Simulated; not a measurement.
Computed with an electronic-structure code, DFT PBE, scalar-relativistic, plane waves, PAW. All cells share a 420 eV cutoff and Γ-centred k meshes spaced at most 0.3 Å⁻¹ (0.19 for metals, 2π included).

These are static lattice energies at zero pressure. Larger cells and other orderings weren't all tried, so the list isn't exhaustive. For metals, differences of a few meV/atom aren't resolved. No run is spin-polarised.

4 distinct structures were compared, and only named types are asked about.

Q: Which is lower for Sc₂In, the fluorite or the rutile structure, and by how much?

A: The fluorite structure, by 337 meV/atom. It takes 27.4 Å³/atom against 30.9.

Q: Which is lower for Sc₂In, the Ni2In or the fluorite structure, and by how much?

A: The Ni2In structure, by 330 meV/atom. It takes 23.3 Å³/atom against 27.4.

Q: Which is lower for Sc₂In, the Ni2In or the rutile structure, and by how much?

A: The Ni2In structure, by 667 meV/atom. It takes 23.3 Å³/atom against 30.9.

Cost: 6 of the runs behind this (PBE cell relaxation) took 25 s to 2.3 min of wall time each (median 62 s), on 1 to 4 threads of AMD EPYC 7R43 (Zen 3) or Intel Xeon Platinum 8259CL (Skylake/Cascade Lake), where recorded. Some hosts were shared with other jobs. The program was a development build.
